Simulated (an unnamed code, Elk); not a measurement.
**Core levels of GaIr**

```
Ga Ir
1.0
     3.00400    0.00000    0.00000
     0.00000    3.00400    0.00000
     0.00000    0.00000    3.00400
Ga Ir
1 1
Cartesian
  0.0000 0.0000 0.0000
  1.5020 1.5020 1.5020
```

Atoms are numbered in the order listed.

The geometry is COD entry 1523837, unchecked; take it as a test cell.

Theory: Elk 11.2.3 with local patches, DFT, PBE, all-electron APW+lo, Dirac cores, scalar-relativistic bands.

Numerical set-up: a Γ-centred 11×11×11 k mesh, Fermi–Dirac smearing of 0.0544 eV, R·Kmax = 8 on the mean sphere radius, lmax = 10, no spin polarisation; the unnamed code's LAPW agrees with Elk's plain run of this crystal in finding no gap (where the two part, Elk's levels and gaps are left out).

Levels are Kohn–Sham eigenvalues in eV below the Fermi level. Cores are solved by the Dirac equation on point nuclei, without Breit or QED terms; the bands are scalar-relativistic. These are initial-state values: measured binding energies are usually larger (except deep s levels of the heaviest atoms), while splittings and shifts carry over better.

Ga1 (sphere radius 2.09 bohr, 29.09 e inside): 1s 10223.2, 2s 1257.98, 2p1/2 1113.12, 2p3/2 1085.47, 3s 144.35, 3p1/2 97.55, 3p3/2 93.92

(1) List the core levels of Ir2.

(2) What are the spin–orbit splittings of the core shells of Ir2?

Shifts from these values (positive: deeper below the Fermi level) under changes of the run:

```
                 change  Ga1 1s (eV)  Ga1 3p3/2 (eV)  Ir2 1s (eV)  Ir2 5s (eV)
  volume scaled by 1.03        -0.08           -0.10        -0.08        -0.11
volume scaled by 0.9405        +0.16           +0.22        +0.15        +0.22
         functional LDA            ?               ?       -62.38        +0.03
  volume scaled by 1.06        -0.15           -0.20        -0.15        -0.21
  volume scaled by 0.97        +0.08           +0.11        +0.08        +0.11
```

(3) Give the missing entry: row "functional LDA", column "Ga1 1s (eV)".

(4) What belongs in the row "functional LDA", column "Ga1 3p3/2 (eV)"?

Results:

(1) 1s 76017.4, 2s 13284.0, 2p1/2 12723.2, 2p3/2 11095.4, 3s 3103.1, 3p1/2 2852.2, 3p3/2 2495.8, 3d3/2 2077.7, 3d5/2 2000.7, 4s 658.02, 4p1/2 552.22, 4p3/2 467.91, 4d3/2 294.69, 4d5/2 279.04, 5s 92.64.

(2) 2p 1627.8 eV, 3p 356.4 eV, 3d 77.0 eV, 4p 84.3 eV, 4d 15.6 eV.

(3) -19.51.

(4) -0.47.

Wall times with 2 atoms in the input: unnamed code, 37 s, on one thread of Arm Neoverse N1 (where recorded). Time covers all that its run computed. Some hosts were shared with other jobs. The unnamed code was a development build.
